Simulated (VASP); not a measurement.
# HfS2 (P-3m1) in VASP: equation of state, part 2 of 2

VASP 6.6.1. Earlier steps stand in the parts before.

## (3) Equation of state, PBE, 22.23 Å³/atom (volume scaled by 0.96)

The input, INCAR:

```
  PREC = Accurate
  ENCUT = 520
  EDIFF = 1E-7
  ISMEAR = -1
  SIGMA = 0.05
  LREAL = F
  LASPH = T
  NELM = 100
  ALGO = Normal
  ISIF = 2
  LWAVE = F
  LCHARG = F
  GGA = PE
  NBANDS = 18
```

The input, KPOINTS:

```
Automatic mesh
0
Gamma
  8 8 5
```

The input, POSCAR:

```
HfS2
1.0
    3.5904734989      0.0000000000      0.0000000000
   -1.7952367494      3.1094412616      0.0000000000
    0.0000000000      0.0000000000      5.9737205122
Hf S
1 2
Direct
    0.0000000000      0.0000000000      0.0000000000
    0.3333333333      0.6666666667      0.2360479500
    0.6666666667      0.3333333333      0.7639520500
```

Potentials or basis: VASP PAW PBE potentials, release 64 (Hf_pv, S).

Run with:

```
$ cat potpaw_PBE.64/Hf_pv/POTCAR potpaw_PBE.64/S/POTCAR > POTCAR
$ mpirun -np 1 vasp_std > vasp.out
```

Results (log left out):

- Free energy: -22.8502 eV
- Pressure: 5.6 GPa
- Largest force: 0.681 eV/Å
- Band gap on the k mesh: 1.18 eV, indirect (least direct gap 1.91 eV)

Caveat: spin-orbit coupling is left out, which moves the levels of the heavy elements; an odd mesh through Γ misses points on the zone boundary, where band edges often lie; this functional lacks dispersion, which binds the layers, so the pressure and a relaxed spacing across them are unreliable.

## (4) Equation of state, PBE, 22.69 Å³/atom (volume scaled by 0.98)

The input, INCAR:

```
SYSTEM = HfS2
ALGO = Normal
EDIFF = 1E-7
ENCUT = 520
GGA = PE
ISIF = 2
ISMEAR = -1
LASPH = .True.
LCHARG = .False.
LREAL = .False.
LWAVE = .False.
NBANDS = 18
NELM = 100
PREC = Accurate
SIGMA = 0.05
```

The input, KPOINTS:

```
k-points
0
Gamma
  8 8 5
  0 0 0
```

The input, POSCAR:

```
HfS2
1.0
    3.6152361676      0.0000000000      0.0000000000
   -1.8076180838      3.1308863618      0.0000000000
    0.0000000000      0.0000000000      6.0149198866
Hf S
1 2
Direct
    0.0000000000      0.0000000000      0.0000000000
    0.3333333333      0.6666666667      0.2360479500
    0.6666666667      0.3333333333      0.7639520500
```

Potentials or basis: VASP PAW PBE potentials, release 64 (Hf_pv, S).

Run with:

```
$ cat potpaw_PBE.64/Hf_pv/POTCAR potpaw_PBE.64/S/POTCAR > POTCAR
$ mpirun -np 1 vasp_std > vasp.out
```

OUTCAR:

```text
SYSTEM = HfS2
   EDIFF = 1E-7
   ENCUT = 520
   GGA = PE
   ISIF = 2
   ISMEAR = -1
   LASPH = .True.
   LREAL = .False.
   NELM = 100
   PREC = Accurate

 ion  position               nearest neighbor table
   1  0.000  0.000  0.000-   2 2.52   3 2.52   2 2.52   3 2.52   3 2.52   2 2.52
   2  0.333  0.667  0.236-   1 2.52   1 2.52   1 2.52
   3  0.667  0.333  0.764-   1 2.52   1 2.52   1 2.52

  LATTYP: Found a hexagonal cell.
 ALAT       =     3.6152361676
 C/A-ratio  =     1.6637695597

  Lattice vectors:

 A1 = (   3.6152361676,   0.0000000000,   0.0000000000)
 A2 = (  -1.8076180838,   3.1308863618,   0.0000000000)
 A3 = (   0.0000000000,   0.0000000000,   6.0149198866)

Analysis of symmetry for initial positions (statically):
=====================================================================
 Subroutine PRICEL returns:
 Original cell was already a primitive cell.

 Routine SETGRP: Setting up the symmetry group for a
 hexagonal supercell.

 Subroutine GETGRP returns: Found 12 space group operations
 (whereof 12 operations were pure point group operations)
 out of a pool of 24 trial point group operations.

The static configuration has the point symmetry D_3d.

[... 178 lines left out ...]
 E-fermi :   3.6354     XC(G=0):  -9.5068

 val. band max:        3.0348856824   @ k =   0.1250   0.0000   0.0000
 cond. band min:       4.2338942957   @ k =   0.5000   0.0000   0.4000
 fundamental gap:      1.1990086133
 Fermi energy:         3.6354203447

 k-point     1 :       0.0000    0.0000    0.0000
  band No.  band energies     occupation
      1     -27.5849      2.00000
      2     -27.4627      2.00000
      3     -27.4627      2.00000
      4     -10.0446      2.00000
      5      -8.3254      2.00000
      6      -1.6000      2.00000
[... 817 lines left out ...]
      5      -8.3667      2.00000
      6      -1.1656      2.00000
[... 10 lines left out ...]
     17      10.8981      0.00000
     18      11.4515      0.00000

------------------------ aborting loop because EDIFF is reached ----------------------------------------

  FORCE on cell =-STRESS in cart. coord.  units (eV):
  Direction    XX          YY          ZZ          XY          YZ          ZX
  --------------------------------------------------------------------------------------
  -------------------------------------------------------------------------------------
  Total        1.3372599      1.3372599      1.6070738     -0.0000000      0.0000000     -0.0000000
  in kB       31.4696988     31.4696988     37.8192214     -0.0000000      0.0000000     -0.0000000
  external PRESSURE =      33.5862063 kB  Pullay stress =       0.0000000 kB

 VOLUME and BASIS-vectors are now :
 -----------------------------------------------------------------------------
  energy-cutoff  :      520.00
  volume of cell :       68.08
      direct lattice vectors                 reciprocal lattice vectors
     3.615236168  0.000000000  0.000000000     0.276607102  0.159699185  0.000000000
    -1.807618084  3.130886362  0.000000000     0.000000000  0.319398370  0.000000000
     0.000000000  0.000000000  6.014919887     0.000000000  0.000000000  0.166253253

 POSITION                                       TOTAL-FORCE (eV/Angst)
 -----------------------------------------------------------------------------------
      0.00000      0.00000      0.00000         0.000000      0.000000      0.000000
     -0.00000      2.08726      1.41981        -0.000000      0.000000      0.405492
      1.80762      1.04363      4.59511         0.000000      0.000000     -0.405492
 -----------------------------------------------------------------------------------
    total drift:                                0.000000     -0.000000     -0.000000

  FREE ENERGIE OF THE ION-ELECTRON SYSTEM (eV)
  ---------------------------------------------------
  free  energy   TOTEN  =       -22.8893374759 eV

  energy  without entropy=      -22.8893369888  energy(sigma->0) =      -22.88933723
```

stdout:

```text
POSCAR found type information on POSCAR HfS
 POSCAR found :  2 types and       3 ions
 scaLAPACK will be used
 LDA part: xc-table for (Slater+PW92), standard interpolation
 POSCAR, INCAR and KPOINTS ok, starting setup
 FFT: planning ... GRIDC
 FFT: planning ... GRID_SOFT
 FFT: planning ... GRID
 WAVECAR not read
 entering main loop
```

What came out:

| Property | Result |
| --- | --- |
| Free energy | -22.8893 eV |
| Pressure | 3.4 GPa |
| Largest force | 0.405 eV/Å |
| Band gap on the k mesh | 1.20 eV, indirect (least direct gap 1.92 eV) |

Caveat: spin-orbit coupling is left out, which moves the levels of the heavy elements; an odd mesh through Γ misses points on the zone boundary, where band edges often lie; this functional lacks dispersion, which binds the layers, so the pressure and a relaxed spacing across them are unreliable.

## (5) Equation of state, PBE, 23.62 Å³/atom (volume scaled by 1.02)

The input, INCAR:

```
PREC     = Accurate       # precision mode
ENCUT    = 520            # plane-wave cutoff, eV
EDIFF    = 1E-7           # SCF threshold, eV
ISMEAR   = -1             # smearing method
SIGMA    = 0.05           # smearing width, eV
LREAL    = F              # projectors in reciprocal space
LASPH    = T              # aspherical terms in the spheres
NELM     = 60             # most SCF steps
ALGO     = Normal         # electronic algorithm
ISIF     = 2              # what is computed and relaxed
LWAVE    = F              # write WAVECAR
LCHARG   = F              # write CHGCAR
GGA      = PE             # functional
NBANDS   = 18             # bands
```

The input, KPOINTS:

```
regular mesh
0
Gamma
  8 8 5
```

The input, POSCAR:

```
HfS2
1.0
    3.6637686188      0.0000000000      0.0000000000
   -1.8318843094      3.1729166974      0.0000000000
    0.0000000000      0.0000000000      6.0956667015
Hf S
1 2
Direct
    0.0000000000      0.0000000000      0.0000000000
    0.3333333333      0.6666666667      0.2360479500
    0.6666666667      0.3333333333      0.7639520500
```

Run with:

```
$ cat potpaw_PBE.64/Hf_pv/POTCAR potpaw_PBE.64/S/POTCAR > POTCAR
$ mpirun -np 1 vasp_std > vasp.out
```

Results (log left out):

| Item | Value |
| --- | --- |
| Free energy | -22.9131 eV |
| Pressure | -0.6 GPa |
| Largest force | 0.089 eV/Å |
| Band gap on the k mesh | 1.24 eV, indirect (least direct gap 1.94 eV) |

Caveat: spin-orbit coupling is left out, which moves the levels of the heavy elements; an odd mesh through Γ misses points on the zone boundary, where band edges often lie; this functional lacks dispersion, which binds the layers, so the pressure and a relaxed spacing across them are unreliable.

## (6) Equation of state, PBE, 24.08 Å³/atom (volume scaled by 1.04)

The input, INCAR:

```
SYSTEM = HfS2
PREC = Accurate
ENCUT = 520
EDIFF = 1E-7
ISMEAR = -1
SIGMA = 0.05
LREAL = .FALSE.
LASPH = .TRUE.
NELM = 80
ALGO = Normal
ISIF = 2
LWAVE = .FALSE.
LCHARG = .FALSE.
GGA = PE
NBANDS = 18
```

The input, KPOINTS:

```
regular mesh
0
G
  8 8 5
  0 0 0
```

The input, POSCAR:

```
HfS2
1.0
    3.6875599907      0.0000000000      0.0000000000
   -1.8437799954      3.1935206299      0.0000000000
    0.0000000000      0.0000000000      6.1352500619
Hf S
1 2
Direct
    0.0000000000      0.0000000000      0.0000000000
    0.3333333333      0.6666666667      0.2360479500
    0.6666666667      0.3333333333      0.7639520500
```

Potentials or basis: VASP PAW PBE potentials, release 64 (Hf_pv, S).

Run with:

```
$ cat potpaw_PBE.64/Hf_pv/POTCAR potpaw_PBE.64/S/POTCAR > POTCAR
$ mpirun -np 1 vasp_std > vasp.out
```

It converged, with:

* Free energy: -22.9012 eV
* Pressure: -2.2 GPa
* Largest force: 0.310 eV/Å
* Band gap on the k mesh: 1.25 eV, indirect (least direct gap 1.94 eV)

Caveat: spin-orbit coupling is left out, which moves the levels of the heavy elements; an odd mesh through Γ misses points on the zone boundary, where band edges often lie; this functional lacks dispersion, which binds the layers, so the pressure and a relaxed spacing across them are unreliable.

## (7) Equation of state, PBE, 24.55 Å³/atom (volume scaled by 1.06)

The input, INCAR:

```
PREC = Accurate ; ENCUT = 520
EDIFF = 1E-7 ; ISMEAR = -1
SIGMA = 0.05 ; LREAL = F
LASPH = T ; NELM = 80
ALGO = Normal ; ISIF = 2
LWAVE = F ; LCHARG = F
GGA = PE ; NBANDS = 18
```

The input, KPOINTS:

```
Automatic mesh
0
Gamma
  8 8 5
```

The input, POSCAR:

```
HfS2
1.0
    3.7110482672      0.0000000000      0.0000000000
   -1.8555241336      3.2138620741      0.0000000000
    0.0000000000      0.0000000000      6.1743291414
Hf S
1 2
Direct
    0.0000000000      0.0000000000      0.0000000000
    0.3333333333      0.6666666667      0.2360479500
    0.6666666667      0.3333333333      0.7639520500
```

Run with:

```
$ cat potpaw_PBE.64/Hf_pv/POTCAR potpaw_PBE.64/S/POTCAR > POTCAR
$ mpirun -np 1 vasp_std > vasp.out
```

The run converged. Its results:

- Free energy: -22.8753 eV
- Pressure: -3.8 GPa
- Largest force: 0.516 eV/Å
- Band gap on the k mesh: 1.27 eV, indirect (least direct gap 1.94 eV)

Caveat: spin-orbit coupling is left out, which moves the levels of the heavy elements; an odd mesh through Γ misses points on the zone boundary, where band edges often lie; this functional lacks dispersion, which binds the layers, so the pressure and a relaxed spacing across them are unreliable.

## (8) Equation of state, PBE

No new run: the results of the series are fitted here.

Results:

```
Equilibrium volume                        : 23.49 Å³/atom
Bulk modulus at fixed shape and positions : 92 GPa
Pressure derivative of the bulk modulus   : 4.1
```

Energy against volume, from the lowest point:
```csv
volume (Å³/atom),energy (meV/atom)
21.768,40.94
22.231,20.98
22.694,7.93
23.157,1.14
23.620,0.00
24.084,3.99
24.547,12.60
```

Caveat: the cell was scaled at fixed shape and fractional positions, which overstates the stiffness of a crystal with free parameters, most of all of layers and chains; this functional lacks dispersion, which binds the layers, so the pressure and a relaxed spacing across them are unreliable. Spin-orbit coupling is left out, which matters for the levels of Hf.
